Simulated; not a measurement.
Runs of the program on CuNi. It takes space group R-3m (No. 166, trigonal). Conventional cell: a = 2.478 Å, b = 2.478 Å, c = 12.215 Å, α = 90.00°, β = 90.00°, γ = 120.00°. Cu (site symmetry -3m) has 6 Cu at 2.48 Å and 6 Ni at 2.49 Å as nearest neighbours. Around Ni (site symmetry -3m) lie 6 Ni at 2.48 Å and 6 Cu at 2.49 Å. The cell comes from a database or a generator and needn't be the stable form of this composition.

```csv
task,level,cell,points for each segment of the path,gap on the mesh (eV),pressure (GPa),moment (μB),relaxed volume (Å³/atom)
band structure,RPBE,as given,14,none,(a),0.00,-
relaxation of cell and atoms,PBEsol,relaxed,-,none,0.0,0.00,10.75
relaxation of cell and atoms,PBEsol+D4,relaxed,-,none,0.0,0.00,10.54
band structure,BLYP,as given,14,none,(b),0.00,-
relaxation of cell and atoms,revPBE,relaxed,-,none,0.0,0.00,11.57
```

Alike in all rows: potentials or basis built-in PAW; spin collinear, ferromagnetic start; k mesh 12 × 12 × 12; cutoff (eV) 420; smearing fermi-dirac 0.05 eV.

Fill in the values left out.

(a) 14.0; (b) 18.0.

Caveats: the PAW data sets come from PBE, with cores solved anew for the run's functional, which leaves a small shift of forces and pressure; the starting moments weren't kept; the plane-wave basis is chosen anew once the cell has moved, so the energies of steps on either side of that aren't comparable (some runs); pairwise dispersion overbinds metals, which lowers pressure and volume (some runs); so large a pressure means that the cell lies far from this level's equilibrium, or that cutoff or potentials fall short (some runs).

A gap of «none» marks a metal or a gap under the smearing width.

Wall times with 2 atoms in the input: BLYP band structure, 30 s; RPBE band structure, 34 s; PBEsol cell relaxation, 88 s; PBEsol+D4 cell relaxation, 2 min; revPBE cell relaxation, 2.3 min. They ran on 2 threads of Intel Xeon at 2.5 GHz (Skylake/Cascade Lake). Launch command: `dft run input.yaml --threads 2 --pin off --max-ram 5632MiB --backend cpu --events-out ev --progress --plain --runs-dir out`. The times give a sense of scale, and aren't a controlled comparison. The hosts were shared, so the times are rough. The program was a development build.
